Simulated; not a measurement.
Relaxing Al2InN3

The calculation used DFT PBE, scalar-relativistic, plane waves, PAW. Cutoff 420 eV, Γ-centred k mesh, Gaussian smearing, no spin polarisation in the final step.

The start is a database structure of Al2InN3, space group Cmc2_1 (No. 36).

```yaml
crystal:
  lattice:
    - [4.88002, -2.80552, 0.00000]
    - [4.88002, 2.80552, 0.00000]
    - [0.00000, 0.00000, 5.19946]
  atoms:
    - { symbol: Al, position: [0.00854, 0.33490, 0.99163] }
    - { symbol: Al, position: [0.66510, 0.99146, 0.99163] }
    - { symbol: Al, position: [0.99146, 0.66510, 0.49163] }
    - { symbol: Al, position: [0.33490, 0.00854, 0.49163] }
    - { symbol: In, position: [0.32192, 0.67808, 0.98638] }
    - { symbol: In, position: [0.67808, 0.32192, 0.48638] }
    - { symbol: N, position: [0.03698, 0.33358, 0.35580] }
    - { symbol: N, position: [0.66642, 0.96302, 0.35580] }
    - { symbol: N, position: [0.96302, 0.66642, 0.85580] }
    - { symbol: N, position: [0.33358, 0.03698, 0.85580] }
    - { symbol: N, position: [0.29809, 0.70191, 0.40676] }
    - { symbol: N, position: [0.70191, 0.29809, 0.90676] }
```

Steps on the 4×4×4 mesh (12 atoms). 4 of 4 steps are shown, and the free energy counts from the last. Trial steps that were taken back and renewals of the plane-wave basis can be among the rows.

| step | ΔF (meV/atom) | V (Å³/atom) | P (GPa) | largest force component (eV/Å) |
| --- | --- | --- | --- | --- |
| 1 | 4.0 | 11.86 | 4.41 | 0.018 |
| 2 | 1.2 | 12.06 | 1.35 | 0.090 |
| 3 | 0.9 | 12.15 | 0.09 | 0.028 |
| 4 | 0.0 | 12.15 | 0.20 | 0.028 |

A final relaxation ran on a 6×6×6 mesh. The relaxed crystal, Cmc2_1 (No. 36):

```cif
data_structure
_symmetry_space_group_name_H-M 'Cmc2_1'
_symmetry_Int_Tables_number 36
_cell_length_a 9.8346
_cell_length_b 5.6552
_cell_length_c 5.2495
_cell_angle_alpha 90.000
_cell_angle_beta 90.000
_cell_angle_gamma 90.000
_cell_volume 291.96
loop_
_atom_site_label
_atom_site_type_symbol
_atom_site_symmetry_multiplicity
_atom_site_Wyckoff_symbol
_atom_site_fract_x
_atom_site_fract_y
_atom_site_fract_z
_atom_site_occupancy
Al1 Al 8 b 0.67165 0.66322 0.49175 1
In1 In 4 a 0.00000 0.67792 0.48700 1
N1 N 8 b 0.68515 0.64846 0.85572 1
N2 N 4 a 0.00000 0.70166 0.90607 1
```

```json
{"Volume per atom": "12.17 Å³", "Density": "4.80 g/cm³", "Energy over the elements": "-0.861 eV/atom", "Gap on the 6×6×6 mesh": "2.16 eV"}
```

Energies over the elements count from the elements' standard structures at the same level (N₂ as a molecule), with no empirical corrections.

The final run used a 6×6×6 mesh on its 12-atom cell and 0.02 eV smearing.

A structure relaxed within its symmetry needn't be a true minimum.

Cost: 3 runs of about 3.2 core-minutes in all, on Arm Neoverse V2 (shared hosts).